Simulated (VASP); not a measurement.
# AlP (F-43m) in VASP: further runs, part 2 of 2

VASP 6.6.1.

### Step 4. Single point, PBEsol

Input file INCAR:

```
PREC = Accurate
ENCUT = 500
EDIFF = 1E-6
ISMEAR = 0
SIGMA = 0.1
LREAL = False
LASPH = True
NELM = 120
ALGO = Normal
ISIF = 2
LWAVE = False
LCHARG = False
GGA = PS
NBANDS = 11
GGA_COMPAT = False
```

Input file KPOINTS:

```
regular mesh
0
Gamma
  8 8 8
```

Input file POSCAR:

```
AlP
1.0
    0.0000000000      2.7255000000      2.7255000000
    2.7255000000      0.0000000000      2.7255000000
    2.7255000000      2.7255000000      0.0000000000
P Al
1 1
Direct
    0.7500000000      0.7500000000      0.7500000000
    0.0000000000      0.0000000000      0.0000000000
```

Potentials or basis: VASP PAW PBE potentials, release 64 (P, Al).

Command:

```console
cat potpaw_PBE.64/P/POTCAR potpaw_PBE.64/Al/POTCAR > POTCAR
mpirun -np 1 vasp_std > vasp.out
```

OUTCAR:

```text
PREC = Accurate
   ENCUT = 500
   EDIFF = 1E-6
   ISMEAR = 0
   LREAL = False
   LASPH = True
   NELM = 120
   ISIF = 2
   GGA = PS

 ion  position               nearest neighbor table
   1  0.750  0.750  0.750-   2 2.36   2 2.36   2 2.36   2 2.36
   2  0.000  0.000  0.000-   1 2.36   1 2.36   1 2.36   1 2.36

  LATTYP: Found a face centered cubic cell.
 ALAT       =     5.4510000000

  Lattice vectors:

 A1 = (   0.0000000000,   2.7255000000,   2.7255000000)
 A2 = (   2.7255000000,   0.0000000000,   2.7255000000)
 A3 = (   2.7255000000,   2.7255000000,   0.0000000000)

Analysis of symmetry for initial positions (statically):
=====================================================================
 Subroutine PRICEL returns:
 Original cell was already a primitive cell.

 Routine SETGRP: Setting up the symmetry group for a
 face centered cubic supercell.

 Subroutine GETGRP returns: Found 24 space group operations
 (whereof 24 operations were pure point group operations)
 out of a pool of 48 trial point group operations.

The static configuration has the point symmetry T_d .

Analysis of symmetry for dynamics (positions and initial velocities):
=====================================================================
 Subroutine PRICEL returns:
 Original cell was already a primitive cell.

 Routine SETGRP: Setting up the symmetry group for a
 face centered cubic supercell.

 Subroutine GETGRP returns: Found 24 space group operations
 (whereof 24 operations were pure point group operations)
 out of a pool of 48 trial point group operations.

The dynamic configuration has the point symmetry T_d .

 Subroutine INISYM returns: Found 24 space group operations
 (whereof 24 operations are pure point group operations),
 and found     1 'primitive' translations

----------------------------------------------------------------------------------------

                                     Primitive cell
[... 112 lines left out ...]
  volume/ion in A,a.u.               =      20.25       136.63
  Fermi-wavevector in a.u.,A,eV,Ry     =   0.953488  1.801831 12.369596  0.909140
  Thomas-Fermi vector in A             =   2.082148
   LORBIT       =      0    0 simple, 1 ext, 2 COOP (PROOUT), +10 PAW based schemes
   GGA     = PS    functional components
   LHFCALC =     F    Hartree Fock is set to
   AEXX    =    0.0000 exact exchange contribution
   IVDW    =     0    specifies the selected vdW correction
   LEPSILON=     F    determine dielectric tensor
   LRPA    =     F    only Hartree local field effects (RPA)
 non-spin polarized calculation
 Gauss-broadening in eV      SIGMA  =   0.10
  energy-cutoff  :      500.00
  volume of cell :       40.49
 maximum number of plane-waves:      1056
   NGX = 13   NGY = 13   NGZ = 13

 number of electron       8.0000000 magnetization

 Free energy of the ion-electron system (eV)
  ---------------------------------------------------
  ext. energy  EPLUGINS =         0.00000000
  ---------------------------------------------------
  free energy    TOTEN  =       -10.99372991 eV

  energy without entropy =      -10.99372991  energy(sigma->0) =      -10.99372991

 E-fermi :   5.0742     XC(G=0):  -9.3839

 val. band max:        4.5809001996   @ k =   0.0000   0.0000   0.0000
 cond. band min:       6.0093985018   @ k =   0.5000   0.5000   0.0000
 fundamental gap:      1.4284983023
 Fermi energy:         5.0742173149

 k-point     1 :       0.0000    0.0000    0.0000
  band No.  band energies     occupation
      1      -6.9754      2.00000
      2       4.5809      2.00000
      3       4.5809      2.00000
      4       4.5809      2.00000
      5       7.8259      0.00000
      6       9.0999      0.00000
      7       9.0999      0.00000
      8       9.0999      0.00000
      9      13.3891      0.00000
     10      13.3891      0.00000
     11      14.7118      0.00000
[... 309 lines left out ...]
 k-point    24 :      -0.3750    0.2500    0.1250
  band No.  band energies     occupation
      1      -4.9462      2.00000
      2      -0.6499      2.00000
      3       1.9394      2.00000
      4       3.0683      2.00000
      5       8.4503      0.00000
      6       9.0340      0.00000
      7      11.4358      0.00000
      8      12.2304      0.00000
      9      13.5329      0.00000
     10      15.9660      0.00000
     11      17.3075      0.00000

 [... further k-points ...]
[... 5 lines left out ...]
  --------------------------------------------------------------------------------------
  -------------------------------------------------------------------------------------
  Total        0.2497753      0.2497753      0.2497753      0.0000000      0.0000000      0.0000000
  in kB        9.8830615      9.8830615      9.8830615      0.0000000      0.0000000      0.0000000
  external PRESSURE =       9.8830615 kB  Pullay stress =       0.0000000 kB

 VOLUME and BASIS-vectors are now :
 -----------------------------------------------------------------------------
  energy-cutoff  :      500.00
  volume of cell :       40.49
      direct lattice vectors                 reciprocal lattice vectors
     0.000000000  2.725500000  2.725500000    -0.183452578  0.183452578  0.183452578
     2.725500000  0.000000000  2.725500000     0.183452578 -0.183452578  0.183452578
     2.725500000  2.725500000  0.000000000     0.183452578  0.183452578 -0.183452578

 POSITION                                       TOTAL-FORCE (eV/Angst)
 -----------------------------------------------------------------------------------
      4.08825      4.08825      4.08825         0.000000      0.000000      0.000000
      0.00000      0.00000      0.00000        -0.000000     -0.000000     -0.000000
 -----------------------------------------------------------------------------------
    total drift:                               -0.000000     -0.000000     -0.000000

  FREE ENERGIE OF THE ION-ELECTRON SYSTEM (eV)
  ---------------------------------------------------
  free  energy   TOTEN  =       -10.9937299102 eV

  energy  without entropy=      -10.9937299102  energy(sigma->0) =      -10.99372991
```

OSZICAR:

```text
N       E                     dE             d eps       ncg     rms          rms(c)
DAV:   1     0.909110077174E+01    0.90911E+01   -0.27647E+03   646   0.519E+02
DAV:   2    -0.105828086184E+02   -0.19674E+02   -0.18866E+02   814   0.870E+01
DAV:   3    -0.113574316893E+02   -0.77462E+00   -0.77351E+00   806   0.164E+01
DAV:   4    -0.113638582226E+02   -0.64265E-02   -0.64260E-02   775   0.181E+00
DAV:   5    -0.113639639885E+02   -0.10577E-03   -0.10576E-03   794   0.224E-01    0.440E+00
DAV:   6    -0.110509398109E+02    0.31302E+00   -0.57338E-01   724   0.280E+00    0.272E+00
DAV:   7    -0.109962871907E+02    0.54653E-01   -0.20945E-01   785   0.182E+00    0.129E+00
DAV:   8    -0.109937810142E+02    0.25062E-02   -0.14019E-02   746   0.565E-01    0.170E-01
DAV:   9    -0.109936770294E+02    0.10398E-03   -0.82749E-04   756   0.150E-01    0.632E-02
DAV:  10    -0.109937238825E+02   -0.46853E-04   -0.65229E-05   719   0.423E-02    0.141E-02
DAV:  11    -0.109937296277E+02   -0.57452E-05   -0.92214E-06   794   0.166E-02    0.106E-02
DAV:  12    -0.109937299102E+02   -0.28251E-06   -0.97557E-07   495   0.479E-03
   1 F= -.10993730E+02 E0= -.10993730E+02  d E =-.891662E-14
```

It took 8.6 s on 1 thread of Intel Xeon Platinum 8488C (Sapphire Rapids), shared host; peak memory 0.15 GiB.

What came out:

```
Free energy            : -10.9937 eV
Pressure               : 1.0 GPa
Band gap on the k mesh : 1.43 eV (least direct gap 3.25 eV)
```

Caveat: the PAW data sets were made with another functional, which shifts forces and pressure a little.

### Step 5. Single point, PBE

Input file INCAR:

```
SYSTEM = AlP
  PREC = Accurate
  ENCUT = 500
  EDIFF = 1E-6
  ISMEAR = 0
  SIGMA = 0.02
  LREAL = .False.
  LASPH = .True.
  NELM = 120
  ALGO = Normal
  ISIF = 2
  LWAVE = .False.
  LCHARG = .False.
  GGA = PE
  NBANDS = 11
  GGA_COMPAT = .False.
```

Input file KPOINTS:

```
Automatic mesh
0
Gamma
  8 8 8
  0 0 0
```

POSCAR is that of step 4.

Command:

```console
cat potpaw_PBE.64/P/POTCAR potpaw_PBE.64/Al/POTCAR > POTCAR
mpirun -np 1 vasp_std > vasp.out
```

Run time: 8.3 s. Hardware: 1 thread of Intel Xeon Platinum 8488C (Sapphire Rapids), shared host; peak memory 0.15 GiB.

It converged, with:

```
Free energy            : -10.3668 eV
Pressure               : 2.6 GPa
Band gap on the k mesh : 1.57 eV (least direct gap 3.35 eV)
```

Levels at points of the mesh, in eV from the valence-band top:
```csv
k point,band 1,band 2,band 3,band 4,band 5,band 6,band 7,band 8,band 9
"(0.00, 0.00, 0.00)",-11.53,0.00,0.00,0.00,3.35,4.57,4.57,4.57,8.84
"(0.50, 0.00, 0.00)",-9.84,-5.55,-0.77,-0.77,2.83,4.82,4.82,8.29,11.55
"(0.50, 0.50, 0.00)",-9.17,-5.32,-2.11,-2.11,1.57,2.47,11.12,11.12,12.11
```

### Step 6. Summary

```tsv
level	potentials or basis	k mesh	smearing	gap on the mesh (eV)	pressure (GPa)
PBE	VASP PAW PBE potentials, release 64 (P, Al)	6 × 6 × 6	fermi-dirac 0.06 eV	1.57	2.7
LDA	VASP PAW LDA potentials, release 64 (P, Al)	8 × 8 × 8	gaussian 0.02 eV	1.43	-0.8
PBEsol	VASP PAW PBE potentials, release 64 (P, Al)	8 × 8 × 8	gaussian 0.1 eV	1.43	1.0
PBE	VASP PAW PBE potentials, release 64 (P, Al)	8 × 8 × 8	gaussian 0.02 eV	1.57	2.6
```

Alike in all rows: task single point; no spin polarisation; cell as given; cutoff (eV) 500.

Caveats: the PAW data sets were made with another functional, which shifts forces and pressure a little (at least some runs).

Absolute energies hang on the potentials; compare differences alone.

### Step 7. Comparison with measurements

Step 3. Measured gap of AlP: 2.505 eV (indirect; 4.2 K; a printed reference work, data compilation). This calculation gives 1.43 eV (-1.07 eV). The value is that of LDA on a finite k mesh, which can miss the band edges, without temperature or zero-point motion. Semilocal functionals fall short of measured gaps as a rule.

Step 4. A measured gap of AlP is 2.505 eV (indirect; 4.2 K; a printed reference work, data compilation); the calculated 1.43 eV misses it by -1.08 eV. The value is that of PBEsol on a finite k mesh, which can miss the band edges, without temperature or zero-point motion. Semilocal functionals fall short of measured gaps as a rule.
